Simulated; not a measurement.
MnAl$_{12}$: a fit and a missing row

MnAl$_{12}$, Im-3, a = 7.473 Å. The structure is a Materials Project entry; whether it is the stable form wasn't checked. The program: PBE, PAW, 420 eV, Γ-centred 8×8×8 mesh on 13 atoms, Gaussian smearing 0.10 eV; no spin polarisation. Shape and atoms are relaxed at each volume; pressure is positive in compression.

```tsv
V (Å³/atom)	P (GPa)
14.124	15.41
14.606	10.59
15.087	6.48
15.569	2.99
16.050	0.01
16.532	-2.51
17.014	?
17.656	-6.93
```

Take V0 = 16.050 Å³/atom, count pressures from its P0 = 0.01 GPa, fit the third-order Birch–Murnaghan form to the other rows, and predict the missing pressure.

With the Eulerian strain f = ½[(V0/V)^(2/3) − 1] and y = (P − P0)/[3f(1 + 2f)^(5/2)], the form is the line y = B0 + 1.5 B0 (B0′ − 4) f. Rows (f, y): 0.04448, 93.3; 0.03243, 92.9; 0.02106, 92.4; 0.01025, 92.1; -0.00977, 90.3; -0.03080, 88.0. Means f = 0.01127, y = 91.500; Σ(Δf)² = 0.003860, ΣΔfΔy = 0.2701; the slope is their ratio. y = 90.71 + 69.97 f GPa, so B0 = 90.7 GPa and B0′ = 4 + 2 × (69.97)/(3 × 90.71) = 4.51. At V = 17.014, f = -0.01907, y = 89.38 and P = -4.63 GPa. The run gave -4.63 GPa, the same to the digits shown.

Spin polarisation was left out, and a magnetic state may lie lower.

Cost: 8 runs of about 14 core-minutes in all, on Intel Xeon Processor @ 2.70GHz (shared hosts).